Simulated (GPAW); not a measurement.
Runs of GPAW 26.7.0 on WC. Symmetry: Fm-3m, No. 225, cubic system. Conventional cell: a = 4.385 Å, b = 4.385 Å, c = 4.385 Å, α = 90.00°, β = 90.00°, γ = 90.00°. Around W (site symmetry m-3m) lie 6 C at 2.19 Å. Around C (site symmetry m-3m) lie 6 W at 2.19 Å. Measurements of this composition are mostly on another form, of space group No. 187.

```tsv
task	level	potentials or basis	spin	cell	k mesh	cutoff (eV)	maxiter	band path	band points	convergence	optimizer	gap on the mesh (eV)	pressure (GPa)
band structure	LDA	the program's PAW data sets (release 1.2.1) made for this functional, pw	off	as given	10 × 10 × 10	800	150	GXWKGLUWLK,UX	100	-	-	-	-17.9
single point	PBE	GPAW PAW data sets (gpaw-data 1.2.1), pw	off	as given	8 × 8 × 8	650	120	-	-	default	-	none	(a)
band structure	PBEsol	PAW data sets generated in the run's folder for this functional, pw	off	as given	10 × 10 × 10	800	150	GXWKGLUWLK,UX	100	-	-	-	-10.8
relaxation of the atoms	PBE	GPAW PAW data sets (gpaw-data 1.2.1), pw	off	atoms relaxed from: strain = -0.01	10 × 10 × 10	800	150	-	-	density=1e-05 forces=0.0001	BFGS	none	-
band structure	PBEsol	PAW data sets generated in the run's folder for this functional, pw	SOC, no magnetisation	as given	10 × 10 × 10	800	150	GXWKGLUWLK,UX	100	-	-	-	-10.8
single point	PBEsol	PAW data sets generated in the run's folder for this functional, pw	off	atoms moved at random, drawn with an rms of 0.05 Å	10 × 10 × 10	800	150	-	-	-	-	none	-8.9
```

Alike in all rows: smearing fermi-dirac 0.05 eV.

Task: Fill in the values left out.

Result: (a) -1.2.

Caveats: spin-orbit coupling is left out, which moves the levels of the heavy elements (some runs); the cutoff is short for stress and forces, so pressures can be off by a GPa or more (some runs); the density grid can change from cell to cell, which puts small steps into energies and stress (some runs); the relaxation stopped at its first step, so nothing moved (some runs); the real-space grid changes only in steps as the cell moves (some runs); spin-orbit coupling was added after a scalar SCF, so levels and gaps hold it while energy, forces, pressure and moments don't (some runs); this program's spin-orbit splittings come out too wide for heavy elements (some runs).

A k mesh can miss the band edges, and rows without SOC leave out spin-orbit coupling on W.

A gap of «none» marks a metal or a gap under the smearing width.

Wall-clock times with 2 atoms in the input: PBE single point, 8.6 s; LDA band structure, 26 s; PBE relaxation, 40 s; PBEsol band structure (2 runs), 1.8 to 1.9 min each; PBEsol single point, 2.7 min. They ran on one thread of various AMD EPYC, Arm Neoverse and Intel Xeon processors. Each time covers all that its run computed. The hosts were shared with other jobs.
